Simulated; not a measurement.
From input file to script: TaTl3S4, space group I-43m.

```yaml
crystal:
  lattice: { a: 6.642415, b: 6.642415, c: 6.642415, alpha: 109.47122, beta: 109.47122, gamma: 109.47122 }
  atoms:
    - { symbol: Ta, position: [0.0, 0.0, 0.0] }
    - { symbol: Tl, position: [0.0, 0.5, 0.5] }
    - { symbol: Tl, position: [0.5, 0.0, 0.5] }
    - { symbol: Tl, position: [0.5, 0.5, 0.0] }
    - { symbol: S, position: [0.36, 0.36, 0.36] }
    - { symbol: S, position: [0.64, 0.0, 0.0] }
    - { symbol: S, position: [0.0, 0.0, 0.64] }
    - { symbol: S, position: [0.0, 0.64, 0.0] }
kpoints:
  mp_grid: { grid: [3, 3, 3], shift: [0.0, 0.0, 0.0] }
hamiltonian:
  xc: pbe
scf:
  convergence: { dr2_threshold: 1.0e-08 }
  occupations: { method: fixed }
output:
  write_density: true
  write_potential: true
  volumetric_format: npy
  elf: true
  forces: true
  stress: true
```

The program run on that file:
```console
$ dft run input.yaml --threads 1 --pin off --max-ram 3072MiB --backend cpu --events-out ev --progress --plain --runs-dir out
Warning: output.stress: scf.convergence.dr2_threshold = 1e-8 eV is looser than the 8e-10 eV advised for a printed stress (1e-10 eV for each atom of the cell: 8). What an SCF threshold leaves in a stress goes as its square root, and in the free energy as the threshold itself, and one threshold admits the most on a small cell: of the crystals measured, under no hybrid functional and no lock of the [...]
Engine: dft, x86_64-unknown-linux-gnu
Pseudopotentials: kind: paw
Pseudopotential: Ta, paw, valence charge 13, recommended cutoff 420 eV (normal), Ta.paw
Pseudopotential: Tl, paw, valence charge 13, recommended cutoff 420 eV (normal), Tl.paw
Pseudopotential: S, paw, valence charge 6, recommended cutoff 420 eV (normal), S.paw
Functional definition: PBE
  parameter kappa = 0.804
  parameter beta = 0.06672455060314922
  exchange = pbe_x(kappa = kappa, mu = beta*pi^2/3)
  correlation = pbe_c(beta = beta)
Crystal: 8 atoms, lattice volume = 225.609 Å³
Basis set: ecut = 420 eV, 4417 PW (Γ), exchange–correlation on 90×90×90 points (8 copies of the dense FFT grid, shifted against one another)
Bands: 46, of which v1, the nominal top of the filled ones, is band 38 counted from 1 (37 counted from 0)
Symmetry: 24 space group operations
Space group: I-43m (ITA 217), of the structure as read, at distance tolerance 6.1e-5 Å
k-points: 4 of 27 (time reversal used)
Non-local potential: Ta, projectors of the file, l = 0: 3, l = 1: 2, l = 2: 2, l = 3: 1
Non-local potential: Tl, projectors of the file, l = 0: 2, l = 1: 2, l = 2: 2, l = 3: 1
Non-local potential: S, projectors of the file, l = 0: 2, l = 1: 2, l = 2: 2
PAW form: soft (Blöchl's): semilocal exchange-correlation on the pseudo side does not see the compensation charge
PAW one-centre angular grid: Ta, 590 points (default); XC on 64 Gauss nodes
PAW one-centre angular grid: Tl, 590 points (default); XC on 64 Gauss nodes
PAW one-centre angular grid: S, 110 points (default); XC on 64 Gauss nodes
Initial density: superposition of atomic densities (neutral atoms: chi_scale 0, normalization atom), corrected by the library's trained network
Initial wavefunctions: pseudopotential atomic-orbital guess
Functional: x = pbe(κ = 0.804, μ = 0.2195149727645171), c = pbe(β = 0.06672455060314922)
SCF iter   1: F=—  HF=-47878.069642 eV  |F-HF|=—  |Δ(HF+E_count)|=         —  Δρ=1.48e-3  dr2=9.21e-3  ethr=1.77e-3  ⟨swp⟩=5.0  Hψ=673  notcnv=0  defer=18
preconditioner: auto → Resta (q_TF=auto, 2.276 Å⁻¹)  ε∞=5.3  [insulator: Δε(μ)=2.588 eV  Ē_g=9.856 eV  n_scr=42 (ndim 8)  ℏωp=20.4 eV  f_vac=0.000  ε∞_Penn≈5.3]
SCF iter   2: F=—  HF=-47878.067850 eV  |F-HF|=—  |Δ(HF+E_count)|=   1.79e-3  Δρ=6.39e-4  dr2=2.13e-3  ethr=1.21e-5  ⟨swp⟩=2.5  Hψ=380  notcnv=0  defer=23
SCF iter   3: F=—  HF=-47878.067788 eV  |F-HF|=—  |Δ(HF+E_count)|=   6.18e-5  Δρ=3.70e-4  dr2=4.58e-4  ethr=2.81e-6  ⟨swp⟩=2.2  Hψ=226  notcnv=0  defer=23
SCF iter   4: F=—  HF=-47878.067865 eV  |F-HF|=—  |Δ(HF+E_count)|=   7.69e-5  Δρ=1.74e-4  dr2=1.30e-4  ethr=6.03e-7  ⟨swp⟩=1.5  Hψ=174  notcnv=0  defer=16
SCF iter   5: F=—  HF=-47878.067885 eV  |F-HF|=—  |Δ(HF+E_count)|=   1.98e-5  Δρ=3.83e-5  dr2=7.33e-6  ethr=1.71e-7  ⟨swp⟩=2.0  Hψ=227  notcnv=0  defer=14
SCF iter   6: F=—  HF=-47878.067650 eV  |F-HF|=—  |Δ(HF+E_count)|=   2.34e-4  Δρ=5.67e-6  dr2=8.60e-8  ethr=9.65e-9  ⟨swp⟩=2.0  Hψ=306  notcnv=0  defer=14
SCF iter   7: F=-47878.067650 eV  HF=-47878.067650 eV  |F-HF|=2.53e-9  |Δ(HF+E_count)|=   4.45e-8  Δρ=1.29e-6  dr2=3.56e-9  ethr=1.32e-11  ⟨swp⟩=13.8  Hψ=1307  notcnv=0
SCF 1 converged in 7 iterations: F = -47878.067650 eV  dr2 = 3.56e-9
  greatest PAW one-centre occupation: 0.999 electrons in one spin orbital (limit 2), on the Ta atom at site 0 (counted from 0), in its partial waves of l = 0
SCF converged after 7 iterations
Free energy (F): -47878.067650 eV
Harris-Foulkes:  -47878.067650 eV  (|F-HF|=2.53e-9)
Internal energy: -47878.067650 eV  (E = F + TS)
E sigma→0 (E₀):  -47878.067650 eV
Fermi energy:    5.489227 eV
--- Per-component energies (eV) ---
  E_band       = -358.598727
  E_kinetic    = 1777.077448
  E_local      = -4731.722693  (includes V_loc(G=0)·N_el)
  E_nonlocal   = 1081.708906
  E_hartree    = 1714.808157
  E_xc         = -1296.001898
  E_vxc        = -974.659812  (∫ρ·V_xc dr)
  E_paw        = -41283.577976  (= ΣΔE_a)
  E_vpaw       = -940.619859  (= ΣTr[D̂ρ^β])
  E_aug_tail   = 0.000242  (compensation charges beyond the density's cutoff)
  E_ewald      = -5140.359836
  E_smearing   = -0.000000  (= −TS)
  E_closure    = 0.000000  (closes the sum)
  Σ components = -47878.067650   (vs F -47878.067650, Δ=0.00e0)
--- Forces (eV/Å), atoms counted from 1 ---
  atom   1  Ta     0.00000000     0.00000000    -0.00000000
  atom   2  Tl     0.00000000     0.00000000     0.00000000
  atom   3  Tl     0.00000000     0.00000000    -0.00000000
  atom   4  Tl    -0.00000000     0.00000000     0.00000000
  atom   5  S     -0.58969951    -0.83396103    -1.44446283
  atom   6  S      1.76909846    -0.00000001    -0.00000002
  atom   7  S     -0.58969948    -0.83396099     1.44446286
  atom   8  S     -0.58969948     1.66792203    -0.00000002
  max |Σ_I F_I| component: 5.55e-16 eV/Å
--- Stress (GPa, compression-positive) ---
       -2.019609       0.000000      -0.000000
        0.000000      -2.019609      -0.000000
       -0.000000      -0.000000      -2.019609
  P = ⅓ Tr σ = -2.0196 GPa (-20.196 kbar)
--- Band table (eV) ---
  k-point 0: bands = ["-62.1858", "-28.6501", "-28.6501", "-28.6501", "-6.1214", "-5.4384", "-5.4384", "-5.4384", "-4.3117", "-4.3117", "-4.1551", "-4.1404", "-4.1404", "-4.1404", "-4.1286", "-4.1286", "-4.1286", "-4.0848", "-4.0848", "-4.0384", "-3.9726", "-3.9726", "-3.9726", "1.2812", "1.5498", "1.5498", "3.3449", "3.3461", "3.3461", "3.3461", "3.6589", "3.6589", "3.6589", "3.9161", "3.9161", "3.9161", "5.0717", "5.0717", "8.5271", "8.5271", "8.5575", "8.5575", "8.5575", "9.9577", "9.9577", "9.9577"]
  k-point 1: bands = ["-62.1858", "-28.6502", "-28.6502", "-28.6501", "-5.9331", "-5.5052", "-5.4442", "-5.4257", "-4.2962", "-4.2492", "-4.1995", "-4.1751", "-4.1607", "-4.1405", "-4.1399", "-4.1344", "-4.1229", "-4.1190", "-4.0995", "-4.0806", "-4.0064", "-3.9928", "-3.9531", "0.7963", "1.0066", "1.4392", "2.6732", "3.1077", "3.4677", "3.6116", "3.7086", "3.9655", "4.1381", "4.4022", "4.6368", "4.8542", "5.2283", "5.4554", "8.0936", "8.1406", "8.2101", "8.8910", "9.3511", "9.4678", "9.6809", "10.0135"]
  k-point 2: bands = ["-62.1858", "-28.6502", "-28.6502", "-28.6502", "-5.7936", "-5.5098", "-5.5098", "-5.4292", "-4.2727", "-4.2043", "-4.2043", "-4.1916", "-4.1916", "-4.1658", "-4.1486", "-4.1366", "-4.1366", "-4.1152", "-4.1152", "-4.0860", "-4.0113", "-4.0113", "-3.9608", "0.6663", "0.6663", "1.5226", "2.6336", "3.1250", "3.1250", "3.7350", "3.8441", "3.8441", "4.6743", "4.6743", "4.7974", "5.1066", "5.4892", "5.4892", "8.2127", "8.2127", "8.3186", "8.9992", "8.9992", "9.4973", "9.4973", "9.8436"]
  k-point 3: bands = ["-62.1858", "-28.6502", "-28.6502", "-28.6502", "-5.7982", "-5.4683", "-5.4573", "-5.4573", "-4.3239", "-4.2329", "-4.2105", "-4.2105", "-4.2085", "-4.1927", "-4.1389", "-4.1330", "-4.1330", "-4.0994", "-4.0643", "-4.0586", "-4.0235", "-4.0235", "-3.9446", "0.3289", "0.3431", "2.0877", "2.9382", "3.0298", "3.0298", "3.2802", "4.2186", "4.2186", "4.4619", "5.0219", "5.0219", "5.0635", "5.4416", "5.4870", "8.2475", "8.2959", "8.2959", "8.3824", "8.9274", "9.2836", "9.2836", "9.5420"]
```

The script, `scf.py`:
```python
'''Single point of TaTl3S4.'''

from pathlib import Path

import dft as az
import numpy as np
import pandas as pd

structure = (
    az.Lattice.from_parameters(6.642415, 6.642415, 6.642415, alpha=109.47122, beta=109.47122, gamma=109.47122)
    .atom('Ta', [0.0, 0.0, 0.0])
    .atom('Tl', [0.0, 0.5, 0.5])
    .atom('Tl', [0.5, 0.0, 0.5])
    .atom('Tl', [0.5, 0.5, 0.0])
    .atom('S', [0.36, 0.36, 0.36])
    .atom('S', [0.64, 0.0, 0.0])
    .atom('S', [0.0, 0.0, 0.64])
    .atom('S', [0.0, 0.64, 0.0])
)

# the calculation
calc = (
    structure.calculation()
    .functional('pbe')
    .kpoints(3, 3, 3, center='gamma')
    .occupations('fixed')
    .scf(tolerance=1e-08)
    .compute(stress=True, density=True, potential=True, electron_localization_function=True, output_files={'volumetric_format': 'npy'}, forces=True)
)
def show(event):
    row = event['data']
    if event['event'] == 'scf_iter' and row.get('free_energy_ev') is not None:
        print(f'  iteration {row["iter"]:3d}  F = {row["free_energy_ev"]:.6f} eV  residual {row["dr2_ev"]:.2e}')


res = calc.session().plan().execute(on_event=show)
rep = res.report

energy = rep['free_energy_ev']
print('TaTl3S4: {:.6f} eV = {:.6f} Ry = {:.6f} Ha'.format(energy, energy / 13.605693, energy / 27.211386))
print('Fermi level {:.4f} eV, {} k-points, {} symmetry operations'.format(rep['fermi_energy_ev'], rep['n_kpoints'], rep['n_symmetry_ops']))

print('doubts on the final state:', rep['published_state_doubts'] or 'none')
print('warnings:', sorted({n['data']['kind'] for n in res.notices if n['data'].get('severity') in ('warning', 'doubt')}) or 'none')

# the stress is positive in compression
print('pressure by term (GPa)')
for term, tensor in rep['stress_terms_gpa'].items():
    print(f'  {term:28s} {np.trace(np.array(tensor)) / 3:12.3f}')
print(f'  {"total":28s} {np.trace(np.array(rep["stress_gpa"])) / 3:12.3f}')

folder = Path(res.write_results('fields'))
for name in sorted(p.name for p in folder.glob('*.npy')):
    field = np.load(folder / name)
    print(f'{name:16s} {str(field.shape):16s} min {field.min():10.4f}  mean {field.mean():10.4f}  max {field.max():10.4f}')

# forces in eV per angstrom
table = pd.DataFrame(rep['forces_ev_ang'], columns=['fx', 'fy', 'fz'])
table.insert(0, 'atom', [site['symbol'] for site in rep['lattice']['sites']])
print(table.round(4).to_string())
```

`python scf.py` gives:
```text
DeckWarning: basis.ecutwfc = 420 eV, auto-derived from the records' recommended cutoffs: set by Ta (normal level)
DeckWarning: output.stress: scf.convergence.dr2_threshold = 1e-8 eV is looser than the 8e-10 eV advised for a printed stress (1e-10 eV for each atom of the cell: 8). What an SCF threshold leaves in a stress goes as its square root, and in the free energy as the threshold itself, and one threshold admits the most on a small cell: of the crystals measured, under no hybrid functional and no lock of the moments, on runs that ended without the residual-converged pass, on stresses that held no [...]
  iteration   7  F = -47878.067650 eV  residual 3.56e-09
TaTl3S4: -47878.067650 eV = -3518.973098 Ry = -1759.486549 Ha
Fermi level 5.4892 eV, 4 k-points, 24 symmetry operations
doubts on the final state: none
warnings: none
pressure by term (GPa)
  kinetic                           841.336
  hartree                           405.928
  ewald                           -1216.821
  local_pseudopotential             182.261
  nonlocal_pseudopotential          -39.161
  augmentation                       41.508
  nlcc                             -435.523
  hubbard                             0.000
  exx                                 0.000
  electric_field                      0.000
  mag_constraint                      0.000
  xc                                218.430
  dispersion                          0.000
  external_charges                    0.000
  augmentation_tail                  -0.001
  scf_correction                      0.000
  pulay_correction                    0.023
  total                              -2.020
elf.npy          (45, 45, 45)     min     0.0017  mean     0.3019  max     0.8922
rho.npy          (45, 45, 45)     min    -0.0197  mean     0.3369  max     8.7927
v_es.npy         (45, 45, 45)     min   -91.2798  mean     3.8188  max    11.1194
v_tot.npy        (45, 45, 45)     min  -120.1274  mean    -5.3834  max     6.6245
  atom      fx      fy      fz
0   Ta  0.0000  0.0000 -0.0000
1   Tl  0.0000  0.0000  0.0000
2   Tl  0.0000  0.0000 -0.0000
3   Tl -0.0000  0.0000  0.0000
4    S -0.5897 -0.8340 -1.4445
5    S  1.7691 -0.0000 -0.0000
6    S -0.5897 -0.8340  1.4445
7    S -0.5897  1.6679 -0.0000
```
(Warnings from the package without file and line, shortened.)

Caveats:
- Total energies depend on the potentials; only differences at equal settings carry meaning. A total without «per atom» is that of the cell as typed.
- Spin is left out of this run.
- Under fixed occupations the level called the Fermi level is the highest filled one on the SCF mesh; off the mesh a filled band can lie a little above it.
- An absolute Fermi energy rests on an arbitrary zero of the periodic potential and has no direct meaning.
- Pressure is positive in compression.
- Spin-orbit coupling, which matters for elements this heavy, is left out.
- Densities and potentials on the grid are those of the valence electrons, and inside the cores they hang on the potentials used.
- The starting cell is as deposited in a crystallographic database; the results hold for this polymorph, which needn't be the stable one.

(Lines on the test bed's own set-up are left out of the output.)

Cost: 3 timed runs behind this (inputs of 8 atoms) took 3.5 to 4.5 s of wall time each, on one thread (processor not recorded). The program was a development build.
